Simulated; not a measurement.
**²⁰¹Hg nuclear quadrupole resonance in HgTe**

Cell: a computed structure from the Materials Project (it need not be an observed phase), taken as it stands.

Space group P3_221 (No. 154); a = 4.6629, c = 10.4080 Å, γ = 120.00°.

```
site  Wyckoff  site symmetry       x       y       z
  Hg       3a            .2.  0.6883  0.6883  0.0000
  Te       3b            .2.  0.5137  0.5137  0.5000
```

One atom of each set is listed.

Computed with an electronic-structure code: DFT, PBE, plane waves and PAW (field gradients read without the response of the frozen cores, which leaves them typically 4 to 6 % off), scalar-relativistic, 420 eV cutoff, Γ-centred 7×7×3 k-points, Fermi–Dirac smearing 0.02 eV.

²⁰¹Hg: I = 3/2, Q = 387.0 mb (year-2017 value). Static lattice, zero field.

(1) Predict the zero-field ²⁰¹Hg lines of each site.

Answers

(1) For I = 3/2 there is one line, ν = (|C_Q|/2)(1 + η²/3)^½.

| site | atoms | V_zz (10²¹ V/m²) | C_Q (MHz) | η | line frequencies (MHz) |
| --- | --- | --- | --- | --- | --- |
| Hg | 3 | -43.2 | -404 | 0.08 | 202.4 |

At Hg V_zz points along the line of its two bonds (within 1°).

Spin–orbit coupling is left out, which by the program's warning shifts gradients at and beside heavy atoms such as Hg by some per cent, and by up to a factor of two.

Time and hardware: the run behind this (6 atoms in its input) took 12 s of wall time on one thread of Intel Xeon 6975P-C (Granite Rapids), with a peak memory of 0.55 GiB. The command was `dft run input.yaml --threads 1 --pin off --max-ram 3072MiB --backend cpu --events-out ev --progress --plain --runs-dir out`. The host was shared, and the program was a development build.
